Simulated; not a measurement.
Computed with DFT PBE, scalar-relativistic, plane waves, PAW. All cells share a 420 eV cutoff and Γ-centred k meshes spaced at most about 0.3 Å⁻¹ (2π included). No spin polarisation.

Temperature and zero-point effects are left out.

**Question.** Order these relaxed structures of K2Te by energy, lowest first, with the energy over the lowest of them.
A.

Space group Fm-3m (No. 225). a = 8.231 Å, b = 8.231 Å, c = 8.231 Å, α = 90.00°, β = 90.00°, γ = 90.00°
```json
{"atom": "K", "site": "8c", "symmetry": "-43m", "x": "0.2500", "y": "0.2500", "z": "0.7500"}
{"atom": "Te", "site": "4a", "symmetry": "m-3m", "x": "0.0000", "y": "0.0000", "z": "0.0000"}
```

B.

Space group P-3m1 (No. 164). a = 5.513 Å, b = 5.513 Å, c = 5.662 Å, α = 90.00°, β = 90.00°, γ = 120.00°
```
atom  site  symmetry       x       y       z
   K    2d       3m. 0.6667  0.3333  0.2361
  Te    1a      -3m. 0.0000  0.0000  0.0000
```

C.

Space group P6_3/mmc (No. 194). a = 5.872 Å, b = 5.872 Å, c = 7.830 Å, α = 90.00°, β = 90.00°, γ = 120.00°
```
atom  site  symmetry       x       y       z
   K    2a      -3m. 0.0000  0.0000  0.0000
   K    2d      -6m2  0.3333  0.6667  0.7500
  Te    2c      -6m2  0.3333  0.6667  0.2500
```

**Answer.** A (0 meV/atom), C (56 meV/atom), B (148 meV/atom). Forms: A anti-fluorite type, Fm-3m; C Ni2In type, P6_3/mmc; B P-3m1. Counting Te atoms around K (those within 1.25 times the shortest such distance or 1.15 times the sum of covalent radii; a plus sign parts nearer from farther groups; a slash parts the counts of unlike sites): A has K 4; C has K 3+2/6; B has K 3. Origin: A, reached from a cell as deposited in COD, among other starts; B and C, invented.

These runs have no spin–orbit coupling, which can matter for Te. Cells relaxed within their symmetry can be saddle points. Some candidate types were left out of the draw beforehand, so a known form may be missing.
